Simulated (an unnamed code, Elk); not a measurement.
**Where the states of ScCu lie**

```
Sc Cu
1.0
     3.25600    0.00000    0.00000
     0.00000    3.25600    0.00000
     0.00000    0.00000    3.25600
Sc Cu
1 1
Cartesian
  1.6280 1.6280 1.6280
  0.0000 0.0000 0.0000
```

The cell is COD entry 1523972, as deposited and not checked against the literature; nothing was relaxed.

These are results of DFT, PBE, all-electron APW+lo, Dirac cores, scalar-relativistic bands in Elk 11.2.3 with local patches, not measurements.

Numerical set-up: a Γ-centred 9×9×9 k mesh, Fermi–Dirac smearing of 0.0816 eV, R·Kmax = 8 on the mean sphere radius, lmax = 10, no spin polarisation; the unnamed code's LAPW agrees with Elk's plain run of this crystal in finding no gap (where the two part, Elk's levels and gaps are left out).

States per eV and cell, averaged over 0.4 eV, from -5.9 to 3.9 eV, with energies (bin centres) from the Fermi level; empty bins are left out. The partial columns, the largest 4 alone, are parts inside the muffin-tin spheres by angular momentum, or the part between the spheres (interstitial), summed over atoms of an element.

```tsv
E (eV)	total	Cu d	Sc d	interstitial	Cu p
-5.8	0.25	0.00	0.00	0.13	0.01
-5.4	0.32	0.01	0.00	0.17	0.01
-5.0	0.43	0.03	0.01	0.22	0.01
-4.7	0.64	0.09	0.02	0.29	0.02
-4.3	1.20	0.32	0.07	0.46	0.02
-3.9	2.16	1.25	0.12	0.50	0.03
-3.5	6.90	5.55	0.23	0.86	0.06
-3.1	10.92	9.63	0.24	0.83	0.06
-2.7	5.55	4.82	0.10	0.43	0.06
-2.3	1.46	0.90	0.08	0.26	0.05
-2.0	0.88	0.38	0.11	0.21	0.04
-1.6	0.55	0.19	0.07	0.17	0.04
-1.2	0.83	0.16	0.17	0.31	0.10
-0.8	1.51	0.20	0.38	0.59	0.21
-0.4	1.58	0.21	0.44	0.60	0.21
0.0	1.40	0.17	0.46	0.50	0.17
0.4	2.50	0.25	1.16	0.80	0.19
0.7	2.06	0.20	1.10	0.61	0.11
1.1	1.34	0.07	0.84	0.34	0.05
1.5	2.36	0.11	1.55	0.55	0.09
1.9	2.35	0.09	1.62	0.48	0.10
2.3	2.55	0.13	1.79	0.48	0.09
2.7	3.43	0.22	2.57	0.53	0.05
3.1	2.41	0.13	1.83	0.36	0.03
3.4	0.66	0.04	0.43	0.13	0.01
3.8	0.49	0.02	0.32	0.09	0.01
```

(1) Which of the resolved shells contributes most within 0.3 eV of the Fermi level?

(2) Where is the centre of the filled Cu d states between -15 eV and the top of the filled states?

## Answers

(1) Sc d, with 37 % of all states there; Cu d follows with 12 %.

(2) -3.06 eV from the Fermi level.

Wall times with 2 atoms in the input: unnamed code, 19 s on one thread (processor not recorded). Some hosts were shared, so the times are rough. The unnamed code was a development build.
